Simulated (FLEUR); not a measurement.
**FeO in FLEUR: the effect of volume factor**

Crystal: FeO.

```xyz
2
Lattice="-1.6538 1.6538 2.1506 1.6538 -1.6538 2.1506 1.6538 1.6538 -2.1506" Properties=species:S:1:pos:R:3 pbc="T T T"
Fe    0.0000    0.0000    0.0000
O     0.0000    0.0000    2.1506
```

The cell comes from a database or a generator and needn't be the stable form of this composition.

Alike in all runs:

```yaml
Program: FLEUR MaX-R8.1 (later development tree)
Task: single point
Functional: PBEsol
Potentials_or_basis: all-electron
Basis: FLAPW
Kmax: 5.16 1/bohr
k_mesh: 12 × 12 × 12
Occupations: fermi-dirac, width 0.05 eV
Spin: collinear spin, ferromagnetic start
Starting_moments: "[3.0, 0.0] μB"
```

| volume factor | moment (μB) |
| --- | --- |
| 1.1 | 4.01 |
| 1.05 | 4.01 |
| 1 | 4.00 |
| 0.95 | 4.00 |
| 0.9 | 3.96 |
| 0.85 | 3.83 |
| 0.8 | ? |

**Question.** What does the run with volume factor 0.8 give?

**Answer.** Moment 3.64 μB.

Worked out: A parabola through the other rows of the moment, of slope 2.53 μB per unit of volume factor there, extrapolates to 3.73 μB, against the run's 3.64.

Caveats: a cell with one magnetic atom can't hold antiferromagnetic order, which such compounds often take.

Cost: 7 timed runs behind this (PBEsol single point; inputs of 2 atoms) took 4 to 6.9 min of wall time each (median 5 min), on one thread of Arm Neoverse V2. Launch command: `inpgen -f crystal.txt -profile fastHighL; fleur_MPI`. The hosts were shared with other jobs.
